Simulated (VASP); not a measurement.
Here is a VASP 6.6.1 calculation.

The input INCAR:

```
SYSTEM = AlP
ALGO = Normal
EDIFF = 1E-6
ENCUT = 500
GGA = CA
GGA_COMPAT = .False.
ISIF = 2
ISMEAR = -1
LASPH = .True.
LCHARG = .True.
LELF = .True.
LREAL = .False.
LVHAR = .True.
LWAVE = .False.
NBANDS = 11
NELM = 120
PREC = Accurate
SIGMA = 0.05
```

Contents of KPOINTS:

```
k-points
0
Gamma
  8 8 8
  0 0 0
```

The input POSCAR:

```
AlP
1.0
    0.0000000000      2.7072075025      2.7072075025
    2.7072075025      0.0000000000      2.7072075025
    2.7072075025      2.7072075025      0.0000000000
P Al
1 1
Direct
    0.7500000000      0.7500000000      0.7500000000
    0.0000000000      0.0000000000      0.0000000000
```

Potentials or basis: VASP PAW LDA potentials, release 64 (P, Al).

The run is started by

```sh
$ cat potpaw_LDA.64/P/POTCAR potpaw_LDA.64/Al/POTCAR > POTCAR
$ mpirun -np 1 vasp_std > vasp.out
```

Question: Estimate the pressure.

Answer: 1.0 GPa.

Question: Predict the band gap on the k mesh.

Answer: 1.39 eV, indirect (least direct gap 3.33 eV).

**Experimental background.**

From a printed reference work, data compilation, for a bulk crystal of AlP at 4.2 K: band gap 2.505 eV (indirect).

A measured gap of AlP is 2.505 eV (indirect; 4.2 K; a printed reference work, data compilation); the calculated 1.39 eV misses it by -1.11 eV. The value is that of LDA on a finite k mesh, which can miss the band edges, without temperature or zero-point motion. Semilocal functionals fall short of measured gaps as a rule.

The LDA single point behind this (2 atoms in its input) took 8.7 s of wall time on one MPI rank of Intel Xeon Platinum 8375C (Ice Lake). The host was shared with other jobs, which can slow a run.
